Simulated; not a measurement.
Input of a run:

Contents of input.yaml:

```yaml
crystal:
  lattice: { a: 3.053, b: 3.053, c: 3.389, alpha: 90.0, beta: 90.0, gamma: 90.0 }
  space_group: 123
  reduce_to_primitive: true
  atoms:
    - { symbol: Ta, wyckoff: "1d", position: [0.5, 0.5, 0.5] }
    - { symbol: Ru, wyckoff: "1a", position: [0.0, 0.0, 0.0] }
hamiltonian:
  xc: lda
  pseudopotentials: { kind: paw, source: dft }
  hubbard:
    sites:
      - { species: Ru, l: d, u_eff: 3.5 }
      - { species: Ta, l: d, u_eff: 4.5 }
    projectors: atomic
    double_counting: fll
kpoints:
  mp_grid: { grid: [9, 9, 8] }
scf:
  occupations: { method: fermi_dirac, width: 0.05 }
output:
  forces: true
  stress: true
  eigenvalues: true
  write_density: true
  write_potential: true
  elf: true
  volumetric_format: npy
```

Potentials or basis: built-in PAW earlier set.

Launch:

```bash
$ dft run input.yaml --threads 1 --pin off --max-ram 2560MiB --backend cpu --events-out ev --progress --plain --runs-dir out
```

(1) Estimate the band gap on the k mesh.

(2) Estimate the pressure.

## Answers

(1) none (metal or under the smearing width).

(2) -17.6 GPa.

Caveat: U without spin polarisation on a metal has little footing; the PAW data sets come from PBE, with cores solved anew for the run's functional, which leaves a small shift of forces and pressure; the U is typed as a test and isn't derived for this compound.

Time and hardware: a run of the calculation behind this (2 atoms in its input) took 15 s of wall time on one thread of Intel Xeon Platinum 8259CL (Skylake/Cascade Lake). The host was shared, and the program was a development build.
